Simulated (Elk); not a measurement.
Runs of Elk 11.2.3 (patched build) on KCl (Sylvite). The structure is cubic, space group Fm-3m (No. 225). The conventional cell has a = 6.293 Å, b = 6.293 Å, c = 6.293 Å, α = 90.00°, β = 90.00°, γ = 90.00°. Around K (site symmetry m-3m) lie 6 Cl at 3.15 Å. Cl (site symmetry m-3m) is surrounded by 6 K at 3.15 Å. 

| task | level | potentials or basis | meta-GGA potential | band path | tasks | muffin-tin radii | gmaxvr | rgkmax | gap on the mesh (eV) |
| --- | --- | --- | --- | --- | --- | --- | --- | --- | --- |
| band structure | r2SCAN | APW+lo | local Kohn-Sham, partly deorbitalised | G-X-W-K-G-L-U-W-L-K | [0, 21] | Cl 2.2, K 2.4 bohr | 14 | 8 | 4.86 |
| single point | PBEsol | APW+lo converged | - | - | [0, 33, 43, 53] | Cl 2.2, K 2.4 bohr | 20 | 10 | (a) |
| band structure | LDA | APW+lo | - | G-X-W-K-G-L-U-W-L-K | [0, 21] | K 2.4, Cl 2.2 bohr | 14 | 8 | 4.75 |
| band structure | PBE | APW+lo | - | G-X-W-K-G-L-U-W-L-K | [0, 21] | K 2.4, Cl 2.2 bohr | 14 | 8 | (b) |
| band structure | PBEsol | APW+lo | - | G-X-W-K-G-L-U-W-L-K | [0, 21] | K 2.4, Cl 2.2 bohr | 14 | 8 | 5.05 |
| band structure | TB-mBJ | APW+lo | - | G-X-W-K-G-L-U-W-L-K | [0, 21] | Cl 2.2, K 2.4 bohr | 14 | 8 | 8.32 |
| band structure | TB-mBJ | APW+lo | - | G-X-W-K-G-L-U-W-L-K | [0, 21] | K 2.4, Cl 2.2 bohr | 14 | 8 | 8.32 |

Alike in all rows: no spin polarisation; cell as given; k mesh 7 × 7 × 7; smearing fermi-dirac 0.05 eV.

Question: Fill in the values left out.

Answer: (a) 5.03; (b) 5.21.

Caveats: this is a model potential without an energy functional, so only levels have meaning (some runs); this program builds an approximate local potential for meta-GGAs, so gaps lie well below those of generalised Kohn-Sham codes, and volumes and moduli can be off by 1 to 2 % and 10 % (some runs); an odd mesh through Γ misses points on the zone boundary, where band edges often lie (some runs).

Not every run made on this cell is shown here.

Wall time of the runs with 2 atoms in the input: LDA band structure, 10 s on 2 threads; PBEsol band structure, 10 s on 2 threads; PBE band structure, 10 s on 2 threads; r2SCAN band structure, 22 s on 4 threads; TB-mBJ band structure (2 runs), 24 to 34 s each on 2 to 4 threads; PBEsol single point, 36 s on 4 threads. They ran on AMD EPYC 7R43 (Zen 3) or Arm Neoverse V2. Launch command of the longest: `OMP_NUM_THREADS=4 elk`. This isn't a like-for-like benchmark. The hosts were shared, so the times are rough.
